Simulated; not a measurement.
## BiCl3: Coordination and ³⁵Cl quadrupole coupling

Cell: a computed structure from the Materials Project (it need not be an observed phase), atoms as given.

Space group Pnma (No. 62); a = 7.7094, b = 8.8705, c = 6.3986 Å.

```csv
site,Wyckoff,site symmetry,x,y,z
Bi,4c,.m.,0.5614,0.7500,0.5090
Cl5,8d,1,0.3274,0.9383,0.6404
Cl9,4c,.m.,0.0529,0.2500,0.6422
```

One atom of each set is listed.

All values are calculated (DFT, r2SCAN, plane waves and PAW, scalar-relativistic, 500 eV cutoff, Γ-centred 4×3×5 k-points, Fermi–Dirac smearing 0.02 eV), not measured.

Q(³⁵Cl) = -81.12 mb.

Question: Rank these Cl sites by |C_Q|, smallest first.
A. Cl5: 1 Bi at 2.60 Å; also 1 Bi at 3.05 Å
B. Cl9: 1 Bi at 2.51 Å; also 1 Bi at 3.13 Å

Answer: A (24.7 MHz, η = 0.78), B (36.4 MHz, η = 0.33).

At Cl9 V_zz points along its bond to Bi (within 4°). Like point charges on the first shell alone (each adding as 1/d³) would give the same order.

Without spin–orbit coupling the gradients at and beside Bi can be off by some per cent, at some sites by more.

Cost: the run behind this (16 atoms in its input) took 68 s of wall time on one thread of Intel Xeon Platinum 8559C (Emerald Rapids). The host was shared with other jobs. The program was a development build.
